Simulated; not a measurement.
**Levels of theory for GaSe (R3m)**

All numbers come from a PAW code. The values are computed, non-magnetic, and not measurements.

GaSe (R3m) from a database of computed structures, relaxed with r2SCAN+rVV10. Space group R3m (No. 160), trigonal; a = 3.756 Å, c = 24.090 Å in the conventional setting, 24.53 Å³ an atom. Ga has 1 Ga at 2.43 Å and 3 Se at 2.46 Å; Se has 3 Ga at 2.46 Å.

```
CELL_PARAMETERS angstrom
1.87796 1.08424 8.02988
-1.87796 1.08424 8.02988
0.00000 -2.16848 8.02988
ATOMIC_POSITIONS crystal
Ga 0.94935 0.94935 0.94935
Ga 0.05030 0.05030 0.05030
Se 0.23468 0.23468 0.23468
Se 0.43167 0.43167 0.43167
```

Relaxed lattice by functional, symmetry kept:
```
  functional  k mesh  a (Å)   c (Å)  volume (Å³/atom)
  PBE-D3(BJ)   8×8×8  3.773  23.799             24.45
r2SCAN+rVV10   8×8×8  3.756  24.090             24.53
```

On this one geometry the levels give:

| level | k mesh | gap (eV) | kind | edges | least direct gap (eV) | rough cost |
| --- | --- | --- | --- | --- | --- | --- |
| LDA | 8×8×8 | 0.72 | direct | T | 0.72 | 23 core-seconds |
| PBE | 8×8×8 | 0.96 | direct | T | 0.96 | 28 core-seconds |
| PBE+SOC | 8×8×8 | 0.93 | direct | T | 0.93 | 2.4 core-minutes |
| r2SCAN | 8×8×8 | 1.46 | direct | T | 1.46 | 50 core-seconds |

PBE, PBE+SOC: smearing of 0.02 eV; the others have fixed occupations.
Wave cutoffs: 420 eV, 500 eV (r2SCAN).
Costs come from shared machines and give only the order; PBE's includes the band path. The runs had 2 threads of Intel(R) Xeon(R) Platinum 8175M CPU @ 2.50GHz (Skylake/Cascade Lake) (shared host).

The r2SCAN gap is direct at T: 1.46 eV. Spin-orbit coupling changes the PBE gap by -0.02 eV, to 0.93 eV.

Spin-orbit coupling moves the least or the direct gap by up to 0.02 eV, so it can be left out where a tenth of an eV counts. Among these functionals the gap stays direct.

Only the levels marked +SOC include spin-orbit coupling.
